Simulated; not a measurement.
## LaRhSi3

The computed numbers are results of PBE with spin–orbit coupling (two-component spinors) in a plane-wave PAW code at 420 eV, 10×10×10 k-mesh, Gaussian smearing of 0.05 eV; PAW files: the program's generated set soft_2.

```
La Rh Si
1.0
    -2.14295    2.14295    4.93808
     2.14295   -2.14295    4.93808
     2.14295    2.14295   -4.93808
La Rh Si
1 1 3
Cartesian
  0.0000 0.0000 9.8767
  0.0000 0.0000 6.4612
  0.0000 0.0000 4.0605
  2.1429 0.0000 2.5904
  0.0000 2.1429 2.5904
```

The chain of runs began from a structure of the Materials Project database, expanded in volume; all values here are this work's own. Such entries can be computed or ordered models and not known phases.

The run above is the reference. The same cell was run again with other input settings; several of them aren't fit for production, so the rows show the settings' effect and aren't properties of the material.

```tsv
keys changed	outcome	ΔE (meV/atom)	P (GPa)	gap on the mesh (eV)	cell moment (μB)	largest force component (eV/Å)	SCF iterations	rough core-seconds	new warnings
none (reference)	converged	0.0	0.0	metal	0.00 (no moment typed)	0.001	–	–	–
basis.xc_grid: 4	converged	0.0	0.0	metal	0.00 (no moment typed)	0.001	9	230	–
scf.mixing.algorithm: "broyden"; scf.mixing.beta: 0.9; accuracy: "high"	converged	0.0	0.0	metal	0.00 (no moment typed)	0.001	13	300	–
```

These changes also left energy (to 0.1 meV/atom), pressure, gap, moment and forces as in the reference: scf.initial_density.chi_scale: 0.1.

ΔE is the energy with the smearing extrapolated to zero. It is left out where the change alters the Hamiltonian or the spin treatment. The varied runs start from atomic densities (corrected by the program's trained start where that serves), with the default search for lower states unless a row changes it.

(1) What happens with these changes: basis.ecutwfc: 420 → "33.1 Ry"; kpoints.mp_grid.shift: [0.5, 0.5, 0.5]?

Answer:

(1) outcome converged, ΔE (meV/atom) -0.5, P (GPa) 0.0, gap on the mesh (eV) metal, cell moment (μB) 0.00 (no moment typed), largest force component (eV/Å) 0.033, SCF iterations 10, rough core-seconds 260.

Changing scf.initial_density.chi_scale only steers the path to self-consistency, so the energy stays within 0.5 meV/atom.

1 further run (cut off, refused for memory, with changed atoms or starts, or in doubt) is left out.

Hardware used for the timed runs behind this: 4 threads of Arm Neoverse V2. The hosts were shared, and the program was a development build.
